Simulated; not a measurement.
# Relaxation of EuAl₂Ga₂, step by step

Level of theory: DFT, PBE+U (U_eff = 6 eV on Eu 4f), scalar-relativistic, collinear spin; plane waves to 420 eV with PAW datasets, 6×6×6 k-mesh, Gaussian smearing of 0.05 eV. The datasets are the program's generated set soft_2.

The chain of runs began from a structure of the Materials Project database, expanded in volume; all values here are this work's own. Such entries can be computed or ordered models and not known phases.

```yaml
crystal:
  lattice:
    - [-2.1480078828, 2.1480078828, 5.5110233007]
    - [2.1480078828, -2.1480078828, 5.5110233007]
    - [2.1480078828, 2.1480078828, -5.5110233007]
  atoms:
    - { symbol: Al, position: [0.75, 0.25, 0.5] }
    - { symbol: Al, position: [0.25, 0.75, 0.5] }
    - { symbol: Eu, position: [0.0, 0.0, 0.0], spin: 7.61 }
    - { symbol: Ga, position: [0.61412168, 0.61412168, 0.0] }
    - { symbol: Ga, position: [0.38587832, 0.38587832, 0.0] }
basis:
  ecutwfc: 420
  ecutrho_ratio: 4
kpoints:
  mp_grid: { grid: [6, 6, 6] }
hamiltonian:
  xc: pbe
  hubbard:
    sites:
      - { species: Eu, l: f, u_eff: 6.0, starting_ns: start.occupation_matrices }
    ns_hold: { iters: 6 }
scf:
  occupations: { method: gaussian, width: 0.05 }
  lower_state_search: "off"
output:
  forces: true
  stress: true
  eigenvalues: true
  populations: true
magnetization:
  spin_polarized: true
relax:
  f_tol: 0.01
  max_steps: 40
  cell: { stress_tol: 0.1, fix: [volume] }
```

Launched as:
```sh
dft run input.yaml --threads 4 --pin off --max-ram 7168MiB --backend cpu --events-out ev --progress --plain --runs-dir out
```

Positions (Å) and forces (eV/Å) at the first step:

```xyz
5
Lattice="-2.148 2.148 5.511 2.148 -2.148 5.511 2.148 2.148 -5.511" Properties=species:S:1:pos:R:3:forces:R:3 pbc="T T T"
Al    0.000    2.148    2.756    0.000    0.000    0.000
Al    2.148    0.000    2.756    0.000    0.000    0.000
Eu    0.000    0.000    0.000    0.000    0.000    0.000
Ga    0.000    0.000    6.769    0.000    0.000    0.070
Ga    0.000    0.000    4.253    0.000    0.000   -0.070
```

Q: Where does the relaxation end?

A: After 3 further evaluations the energy is 0.1 meV/atom lower and the largest force component 0.000 eV/Å; space group I4/mmm. The volume was held, and the pressure there is 1.5 GPa, so this isn't the equilibrium cell, whose volume is 20.8 against 20.3 Å³/atom here.
```xyz
5
Lattice="-2.148 2.148 5.513 2.148 -2.148 5.513 2.148 2.148 -5.513" Properties=species:S:1:pos:R:3 pbc="T T T"
Al    0.000    2.148    2.756
Al    2.148    0.000    2.756
Eu    0.000    0.000    0.000
Ga    0.000    0.000    6.776
Ga    0.000    0.000    4.249
```

The course:

```tsv
step	E − E(end) (meV/atom)	largest force component (eV/Å)	P (GPa)	a (Å)	b (Å)	c (Å)	accepted
1	0.07	0.070	1.45	6.293	6.293	6.293	yes
2	0.00	0.014	1.48	6.292	6.292	6.292	yes
3	0.00	0.000	1.48	6.294	6.294	6.294	yes
4	0.00	0.000	1.48	6.294	6.294	6.294	yes
```

Late in the path the plane-wave basis is renewed for the changed cell, which shifts energy and pressure at the same geometry (Pulay error), so rows before the renewal hold an offset.

The run read the state of its open shells from an earlier run, which isn't shown.

Step 3 in full:

```xyz
5
Lattice="-2.148 2.148 5.513 2.148 -2.148 5.513 2.148 2.148 -5.513" Properties=species:S:1:pos:R:3:forces:R:3 pbc="T T T"
Al    0.000    2.148    2.756    0.000    0.000    0.000
Al    2.148    0.000    2.756    0.000    0.000    0.000
Eu    0.000    0.000    0.000    0.000    0.000    0.000
Ga    0.000    0.000    6.776    0.000    0.000    0.000
Ga    0.000    0.000    4.249    0.000    0.000    0.000
```

Cost: 21 s on 4 threads of Arm Neoverse V2 (shared host), peak memory 0.65 GiB.

These numbers lack spin–orbit coupling. Site moments are of spin, integrated over atomic spheres. Only parallel moments were tried, so the real magnetic order may be another. The k-mesh is coarse, so small energy differences aren't converged.
